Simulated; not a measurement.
Varying the input for Ti$_{2}$CCl$_{2}$

The reference input for the program (plane-wave DFT with PAW):

```yaml
crystal:
  lattice:
    - [3.2337955393, 0.0, 0.0]
    - [-1.6168977696, 2.8005490877, 0.0]
    - [0.0, 0.0, 9.257028]
  atoms:
    - { symbol: Ti, position: [0.33333333, 0.66666667, 0.617523], spin: 1.0 }
    - { symbol: Ti, position: [0.66666667, 0.33333333, 0.382477], spin: 1.0 }
    - { symbol: C, position: [0.0, 0.0, 0.5] }
    - { symbol: Cl, position: [0.33333333, 0.66666667, 0.200252] }
    - { symbol: Cl, position: [0.66666667, 0.33333333, 0.799748] }
basis:
  ecutwfc: 420
kpoints:
  mp_grid: { grid: [6, 6, 2] }
hamiltonian:
  xc: pbe
scf:
  occupations: { method: gaussian, width: 0.1 }
  lower_state_search: "off"
output:
  forces: true
  stress: true
  eigenvalues: true
  populations: true
magnetization:
  spin_polarized: true
```

Command:

```bash
dft run input.yaml --threads 1 --pin off --max-ram 1331MiB --backend cpu --events-out ev --progress --plain --runs-dir out
```

The run converges in 16 SCF iterations on 14 irreducible k-points: pressure -0.39 GPa, largest force 0.067 eV/Å, no gap, cell moment 0.00 μB. It warns that the starting moments were lost.

The inputs are trials, many of them unsound on purpose. Their numbers show the effect of the settings and aren't properties of the material. Each trial's input is given as a difference from the reference's; energies are extrapolated to zero smearing where there is one, and pressure is positive in compression. Charged cells sit in a uniform background, and their pressures hang on that convention.

Question: Trial 1 (atoms moved):

```diff
 crystal:
   atoms:
-    - { symbol: Ti, position: [0.33333333, 0.66666667, 0.617523], spin: 1.0 }
-    - { symbol: Ti, position: [0.66666667, 0.33333333, 0.382477], spin: 1.0 }
-    - { symbol: C, position: [0.0, 0.0, 0.5] }
-    - { symbol: Cl, position: [0.33333333, 0.66666667, 0.200252] }
-    - { symbol: Cl, position: [0.66666667, 0.33333333, 0.799748] }
+    - { symbol: Ti, position: [0.2453530598, 0.613080161, 0.6209595019] }
+    - { symbol: Ti, position: [0.6142682722, 0.3476745958, 0.3698124134] }
+    - { symbol: C, position: [0.0140945374, 0.0847936966, 0.5217968177] }
+    - { symbol: Cl, position: [0.3003715862, 0.6502784615, 0.2255606275] }
+    - { symbol: Cl, position: [0.6606975619, 0.2875481544, 0.8386942451] }
+total_charge: 0.25
 kpoints:
-  mp_grid: { grid: [6, 6, 2] }
+  mp_grid: { grid: [3, 3, 1] }
 scf:
-  lower_state_search: "off"
 output:
-  populations: true
-magnetization:
-  spin_polarized: true
```

What does the program give?

Answer: The run converges in 9 SCF iterations on 5 irreducible k-points: pressure 8.33 GPa (with the neutralising background of the charged cell), largest force 7.101 eV/Å, no gap.

Question: Trial 2:

```diff
 crystal:
   atoms:
-    - { symbol: Ti, position: [0.33333333, 0.66666667, 0.617523], spin: 1.0 }
-    - { symbol: Ti, position: [0.66666667, 0.33333333, 0.382477], spin: 1.0 }
+    - { symbol: Ti, position: [0.3333333333, 0.6666666667, 0.617523] }
+    - { symbol: Ti, position: [0.6666666667, 0.3333333333, 0.382477] }
 hamiltonian:
-  xc: pbe
+  xc: pw92
 scf:
-  lower_state_search: "off"
 output:
-  populations: true
-magnetization:
-  spin_polarized: true
```

How does this run end?

Answer: The run converges in 8 SCF iterations on 14 irreducible k-points: pressure -7.98 GPa, largest force 0.586 eV/Å, no gap.

Question: Trial 3:

```diff
 crystal:
   atoms:
-    - { symbol: Ti, position: [0.33333333, 0.66666667, 0.617523], spin: 1.0 }
-    - { symbol: Ti, position: [0.66666667, 0.33333333, 0.382477], spin: 1.0 }
+    - { symbol: Ti, position: [0.3333333333, 0.6666666667, 0.617523] }
+    - { symbol: Ti, position: [0.6666666667, 0.3333333333, 0.382477] }
 basis:
-  ecutwfc: 420
+  ecutwfc: 270
 scf:
-  occupations: { method: gaussian, width: 0.1 }
-  lower_state_search: "off"
+  occupations: { method: cold }
+  convergence: { dr2_threshold: "1e-6 eV" }
 output:
-  populations: true
-magnetization:
-  spin_polarized: true
```

What does the program give?

Answer: The run converges in 7 SCF iterations on 14 irreducible k-points: energy 275 meV per atom above the reference, pressure 0.48 GPa, largest force 0.047 eV/Å, no gap. It warns that the cutoff lies under the recommended one, 420 eV for these potentials; that the SCF threshold is loose for the forces; that the SCF threshold is loose for the stress.

Question: Trial 4:

```diff
 crystal:
   atoms:
-    - { symbol: Ti, position: [0.33333333, 0.66666667, 0.617523], spin: 1.0 }
-    - { symbol: Ti, position: [0.66666667, 0.33333333, 0.382477], spin: 1.0 }
+    - { symbol: Ti, position: [0.3333333333, 0.6666666667, 0.617523] }
+    - { symbol: Ti, position: [0.6666666667, 0.3333333333, 0.382477] }
 kpoints:
-  mp_grid: { grid: [6, 6, 2] }
+  mp_grid: { grid: [3, 3, 1] }
 scf:
-  occupations: { method: gaussian, width: 0.1 }
-  lower_state_search: "off"
+  occupations: { method: fermi_dirac }
+  mixing: { algorithm: anderson, beta: 0.091 }
+  initial_density: { chi_scale: 0, normalization: atom }
+  max_iter: 72
 output:
-  populations: true
-magnetization:
-  spin_polarized: true
```

What does the program give?

Answer: The run converges in 14 SCF iterations on 3 irreducible k-points: energy 7.84 meV per atom above the reference, pressure 0.02 GPa, largest force 0.468 eV/Å, no gap.

Question: Trial 5:

```diff
 crystal:
   atoms:
-    - { symbol: Ti, position: [0.33333333, 0.66666667, 0.617523], spin: 1.0 }
-    - { symbol: Ti, position: [0.66666667, 0.33333333, 0.382477], spin: 1.0 }
+    - { symbol: Ti, position: [0.3333333333, 0.6666666667, 0.617523] }
+    - { symbol: Ti, position: [0.6666666667, 0.3333333333, 0.382477] }
 basis:
-  ecutwfc: 420
+  ecutwfc: "33 Ry"
 scf:
-  occupations: { method: gaussian, width: 0.1 }
-  lower_state_search: "off"
+  occupations: { method: cold, width: 0.084 }
 output:
-  populations: true
-magnetization:
-  spin_polarized: true
```

How does this run end?

Answer: The run converges in 7 SCF iterations on 14 irreducible k-points: energy 0.49 meV per atom below the reference, pressure -0.40 GPa, largest force 0.069 eV/Å, no gap.

Question: Trial 6:

```diff
 crystal:
   atoms:
-    - { symbol: Ti, position: [0.33333333, 0.66666667, 0.617523], spin: 1.0 }
-    - { symbol: Ti, position: [0.66666667, 0.33333333, 0.382477], spin: 1.0 }
-    - { symbol: C, position: [0.0, 0.0, 0.5] }
+    - { symbol: Ti, position: [0.333333, 0.666667, 0.617523] }
+    - { symbol: Ti, position: [0.666667, 0.333333, 0.382477] }
+    - { symbol: C2+, position: [0.0, 0.0, 0.5] }
 scf:
-  lower_state_search: "off"
+  max_iter: 88
 output:
-  populations: true
-magnetization:
-  spin_polarized: true
```

How does this run end?

Answer: The program refuses the input:

```text
Error: YAML parse error: error: line 9 column 17: `C2+` is not an element symbol (H … Og, case-exact)
```

Timing: 6 of the runs behind this (inputs of 5 atoms) took 2.7 to 14 s of wall time each (median 3.9 s), on one thread (processor not recorded). The program was a development build.
